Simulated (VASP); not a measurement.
# Find the fault: BN, gap renormalisation by electron-phonon coupling

BN, F-43m (no. 216), 2 atoms in the cell. PBE, electron-phonon self-energy by perturbation theory (Fan-Migdal and Debye-Waller); PAW potentials N, B (PBE set).

The run ends normally, but its results are wrong: change of the fundamental gap at 300 K 39.93 in place of -357.6 meV; zero-point change of the fundamental gap 36.18 in place of -347 meV.

The input:

INCAR.step1:
```
SYSTEM = BN
PREC     = Accurate       ! precision mode
ENCUT    = 520            ! plane-wave cutoff, eV
EDIFF    = 1E-8           ! SCF threshold, eV
LREAL    = .False.        ! projectors in reciprocal space
LASPH    = .True.         ! aspherical terms in the spheres
LWAVE    = .False.        ! write WAVECAR
LCHARG   = .False.        ! write CHGCAR
ALGO     = Normal         ! electronic algorithm
NELM     = 100            ! most SCF steps
ISMEAR   = 0              ! smearing method
SIGMA    = 0.01           ! smearing width, eV
EFERMI   = MIDGAP       
GGA      = PE             ! functional
IBRION   = 2              ! ionic algorithm
ISIF     = 3              ! what is computed and relaxed
NSW      = 60             ! ionic steps
EDIFFG   = -0.001         ! ionic threshold
```

INCAR.step2, as INCAR.step1 but for:
```
- IBRION = 2
- ISIF = 3
- NSW = 60
- EDIFFG = -0.001
+ LEPSILON = .True.
```

INCAR.step3:
```
SYSTEM = BN
PREC     = Accurate       ! precision mode
ENCUT    = 520            ! plane-wave cutoff, eV
EDIFF    = 1E-7           ! SCF threshold, eV
LREAL    = .False.        ! projectors in reciprocal space
LASPH    = .True.         ! aspherical terms in the spheres
LWAVE    = .False.        ! write WAVECAR
LCHARG   = .False.        ! write CHGCAR
ALGO     = Normal         ! electronic algorithm
NELM     = 100            ! most SCF steps
ISMEAR   = 0              ! smearing method
SIGMA    = 0.01           ! smearing width, eV
EFERMI   = MIDGAP       
GGA      = PE             ! functional
IBRION   = 6              ! ionic algorithm
NFREE    = 2            
POTIM    = 0.015          ! step
NSW      = 1              ! ionic steps
ELPH_POT_GENERATE= .True.       
ELPH_POT_LATTICE= 0.0000000000 1.8127103825 1.8127103825 1.8127103825 0.0000000000 1.8127103825 1.8127103825 1.8127103825 0.0000000000
PHON_DIELECTRIC= 4.61440 0.00000 0.00000 0.00000 4.61440 0.00000 0.00000 0.00000 4.61440
PHON_BORN_CHARGES= -1.91136 0.00000 0.00000 0.00000 -1.91136 0.00000 0.00000 0.00000 -1.91136 1.91136 0.00000 0.00000 0.00000 1.91136 0.00000 0.00000 0.00000 1.91136
KPAR     = 2             
```

INCAR.step4:
```
SYSTEM = BN
PREC     = Accurate       ! precision mode
ENCUT    = 520            ! plane-wave cutoff, eV
EDIFF    = 1E-8           ! SCF threshold, eV
LREAL    = .False.        ! projectors in reciprocal space
LASPH    = .True.         ! aspherical terms in the spheres
LWAVE    = .False.        ! write WAVECAR
LCHARG   = .False.        ! write CHGCAR
ALGO     = Normal         ! electronic algorithm
NELM     = 100            ! most SCF steps
ISMEAR   = 0              ! smearing method
SIGMA    = 0.01           ! smearing width, eV
EFERMI   = MIDGAP       
GGA      = PE             ! functional
ELPH_MODE= RENORM       
ELPH_IGNORE_IMAG_PHONONS= .True.       
ELPH_SELFEN_TEMPS= 0 100 200 300 400 500 600
ELPH_SELFEN_DELTA= 0.0          
KPAR     = 8            
ELPH_NBANDS= -2           
KPOINTS_OPT_MODE= 2            
ENCUTLR  = 50            
```

KPOINTS.step1:
```
k-points
0
Gamma
  14 14 14
```

KPOINTS.step2:
```
k-points
0
Gamma
  16 16 16
```

KPOINTS.step3:
```
Automatic mesh
0
Gamma
  2 2 2
  0 0 0
```

KPOINTS.step4:
```
Automatic mesh
0
Gamma
  9 9 9
  0 0 0
```

KPOINTS_ELPH:
```
Automatic mesh
0
Gamma
  7 7 7
  0 0 0
```

POSCAR.step1:
```
BN
1.0
    0.0000000000      1.8130010000      1.8130010000
    1.8130010000      0.0000000000      1.8130010000
    1.8130010000      1.8130010000      0.0000000000
N B
1 1
Direct
    0.2500000000      0.2500000000      0.2500000000
    0.0000000000      0.0000000000      0.0000000000
```

POSCAR.step2:
```
N  B
 1.0000000000000000
    -0.0000000000000000    1.8127103825017314    1.8127103825017314
     1.8127103825017314    0.0000000000000000    1.8127103825017314
     1.8127103825017314    1.8127103825017314    0.0000000000000000
 N   B
   1   1
Direct
  0.2500000000000000  0.2500000000000000  0.2500000000000000
  0.0000000000000000  0.0000000000000000 -0.0000000000000000
```

POSCAR.step3:
```
N  B
 1.0000000000000000
     0.0000000000000000    5.4381311475051941    5.4381311475051941
     5.4381311475051941    0.0000000000000000    5.4381311475051941
     5.4381311475051941    5.4381311475051941    0.0000000000000000
 N   B
  27  27
Direct
  0.0833333333333333  0.0833333333333333  0.0833333333333333
  0.0833333333333333  0.0833333333333333  0.4166666666666667
  0.0833333333333333  0.0833333333333333  0.7499999999999999
  0.0833333333333333  0.4166666666666667  0.0833333333333333
  0.0833333333333334  0.4166666666666666  0.4166666666666666
  0.0833333333333333  0.4166666666666667  0.7499999999999999
  0.0833333333333334  0.7499999999999999  0.0833333333333333
  0.0833333333333331  0.7499999999999999  0.4166666666666669
  0.0833333333333333  0.7499999999999999  0.7499999999999999
  0.4166666666666667  0.0833333333333333  0.0833333333333333
  0.4166666666666666  0.0833333333333334  0.4166666666666666
  0.4166666666666667  0.0833333333333333  0.7499999999999999
  0.4166666666666666  0.4166666666666666  0.0833333333333334
  0.4166666666666666  0.4166666666666666  0.4166666666666666
  0.4166666666666667  0.4166666666666667  0.7499999999999999
  0.4166666666666667  0.7499999999999999  0.0833333333333333
  0.4166666666666665  0.7499999999999999  0.4166666666666668
  0.4166666666666667  0.7499999999999999  0.7499999999999999
  0.7499999999999999  0.0833333333333334  0.0833333333333333
  0.7499999999999999  0.0833333333333331  0.4166666666666669
  0.7499999999999999  0.0833333333333333  0.7499999999999999
  0.7499999999999999  0.4166666666666667  0.0833333333333333
  0.7499999999999999  0.4166666666666665  0.4166666666666668
  0.7499999999999999  0.4166666666666667  0.7499999999999999
  0.7499999999999999  0.7499999999999999  0.0833333333333333
  0.7499999999999999  0.7499999999999999  0.4166666666666667
  0.7499999999999999  0.7499999999999999  0.7499999999999999
  0.0000000000000000  0.0000000000000000 -0.0000000000000000
  0.0000000000000000  0.0000000000000000  0.3333333333333333
  0.0000000000000000  0.0000000000000000  0.6666666666666666
  0.0000000000000000  0.3333333333333333 -0.0000000000000000
 -0.0000000000000001  0.3333333333333331  0.3333333333333334
 -0.0000000000000002  0.3333333333333331  0.6666666666666669
  0.0000000000000000  0.6666666666666666 -0.0000000000000000
 -0.0000000000000001  0.6666666666666667  0.3333333333333334
 -0.0000000000000002  0.6666666666666663  0.6666666666666667
  0.3333333333333333  0.0000000000000000 -0.0000000000000000
  0.3333333333333331 -0.0000000000000001  0.3333333333333334
  0.3333333333333331 -0.0000000000000002  0.6666666666666669
  0.3333333333333333  0.3333333333333333 -0.0000000000000000
  0.3333333333333333  0.3333333333333333  0.3333333333333333
  0.3333333333333332  0.3333333333333332  0.6666666666666667
  0.3333333333333333  0.6666666666666666 -0.0000000000000000
  0.3333333333333332  0.6666666666666667  0.3333333333333333
  0.3333333333333334  0.6666666666666666  0.6666666666666666
  0.6666666666666666  0.0000000000000000 -0.0000000000000000
  0.6666666666666667 -0.0000000000000001  0.3333333333333334
  0.6666666666666663 -0.0000000000000002  0.6666666666666667
  0.6666666666666666  0.3333333333333333 -0.0000000000000000
  0.6666666666666667  0.3333333333333332  0.3333333333333333
  0.6666666666666666  0.3333333333333334  0.6666666666666666
  0.6666666666666666  0.6666666666666666 -0.0000000000000000
  0.6666666666666666  0.6666666666666666  0.3333333333333334
  0.6666666666666666  0.6666666666666666  0.6666666666666666
```

Commands (each step's output is kept before the next begins):
```
cat potpaw_PBE.64/N/POTCAR potpaw_PBE.64/B/POTCAR > POTCAR
cp INCAR.step1 INCAR
cp KPOINTS.step1 KPOINTS
cp POSCAR.step1 POSCAR
mpirun -np 8 vasp_std > vasp.out
cp CONTCAR POSCAR
cp INCAR.step2 INCAR
cp KPOINTS.step2 KPOINTS
cp POSCAR.step2 POSCAR
mpirun -np 8 vasp_std > vasp.out
cp INCAR.step3 INCAR
cp KPOINTS.step3 KPOINTS
cp POSCAR.step3 POSCAR
mpirun -np 8 vasp_std > vasp.out
cp CONTCAR_ELPH POSCAR
cp INCAR.step4 INCAR
cp KPOINTS.step4 KPOINTS
mpirun -np 8 vasp_std > vasp.out
```

## Answer

Cause: zero broadening gives no real part.

Changes that mend it:
```
(step 4)
- ELPH_SELFEN_DELTA = 0.0
+ ELPH_SELFEN_DELTA = 0.01
```

The working inputs serve as the yardstick here. Their own meshes and cutoffs needn't be converged.

Run times: 3 timed runs behind this (inputs of 2 atoms) took 10 min to 7.8 h of wall time each, on 8 MPI ranks of AMD EPYC 9R45 (Zen 5). The hosts were shared with other jobs, which can slow a run.
